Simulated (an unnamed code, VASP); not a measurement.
## Nb2N: VASP beside the unnamed code

The input INCAR:

```
ALGO     = Normal         # electronic algorithm
EDIFF    = 1E-7           # SCF threshold, eV
ENCUT    = 520            # plane-wave cutoff, eV
GGA      = PE             # functional
ISIF     = 2              # what is computed and relaxed
ISMEAR   = -1             # smearing method
LASPH    = True           # aspherical terms in the spheres
LCHARG   = False          # write CHGCAR
LREAL    = False          # projectors in reciprocal space
LWAVE    = False          # write WAVECAR
NBANDS   = 22             # bands
NELM     = 60             # most SCF steps
PREC     = Accurate       # precision mode
SIGMA    = 0.05           # smearing width, eV
```

The input KPOINTS:

```
k-points
0
Gamma
  10 10 6
```

Contents of POSCAR:

```
Nb2N
1.0
    3.0929648304      0.0000000000      0.0000000000
   -1.5464824152      2.6785861161      0.0000000000
    0.0000000000      0.0000000000      4.7575489971
Nb N
2 1
Direct
    0.3333333333      0.6666666667      0.7475800000
    0.6666666667      0.3333333333      0.2524200000
    0.0000000000      0.0000000000      0.5000000000
```

The input input.yaml:

```yaml
crystal:
  lattice:
    - [3.0929648304, 0.0, 0.0]
    - [-1.5464824152, 2.6785861161, 0.0]
    - [0.0, 0.0, 4.7575489971]
  atoms:
    - { symbol: Nb, position: [0.3333333333, 0.6666666667, 0.74758] }
    - { symbol: Nb, position: [0.6666666667, 0.3333333333, 0.25242] }
    - { symbol: "N", position: [0.0, 0.0, 0.5] }
hamiltonian:
  xc: pbe
  pseudopotentials: { kind: paw }
kpoints:
  mp_grid: { grid: [10, 10, 6] }
scf:
  occupations: { method: fermi_dirac, width: 0.05 }
output:
  forces: true
  stress: true
  eigenvalues: true
```

Change from the starting cell: volume scaled by 0.94.

Alike in both runs: task single point; functional PBE; k mesh 10 × 10 × 6; occupations fermi-dirac, width 0.05 eV; no spin polarisation.

|  | VASP | unnamed code |
| --- | --- | --- |
| version | VASP 6.6.1 | unnamed code |
| potentials or method | VASP PAW PBE potentials, release 64 (Nb_sv, N) | unnamed-code PAW |
| plane-wave cutoff (eV) | 520 | 420 |
| valence electrons in the cell | 31 | 31 |

VASP gave:

| Item | Value |
| --- | --- |
| gap on the k mesh at the Fermi level (eV) | none |
| pressure (GPa) | 13.0 |
| largest component of the traceless stress (GPa) | 0.42 |
| rms of the force components (eV/Å) | 0.114 |

**Question.** Which values does the unnamed code return?

**Answer.** gap on the k mesh at the Fermi level (eV): none; pressure (GPa): 13.6; largest component of the traceless stress (GPa): 0.40; rms of the force components (eV/Å): 0.117.

Atom by atom the forces differ by 0.004 eV/Å (rms over components). A gap of «none» marks a metal or a gap that the smearing closes. The functional is the same, so the differences come from potentials, cutoffs and numerics.

Time and hardware:

- unnamed code: 1.4 s of wall time on 2 threads of an Intel Xeon at 2.7 GHz, started by `dft run input.yaml --threads 2 --pin off --max-ram 5120MiB --backend cpu --events-out ev --progress --plain --runs-dir out`.

Each time is that of a single run on a shared host, so it is rough. A run may also have computed things that aren't shown. The unnamed code was a development build.
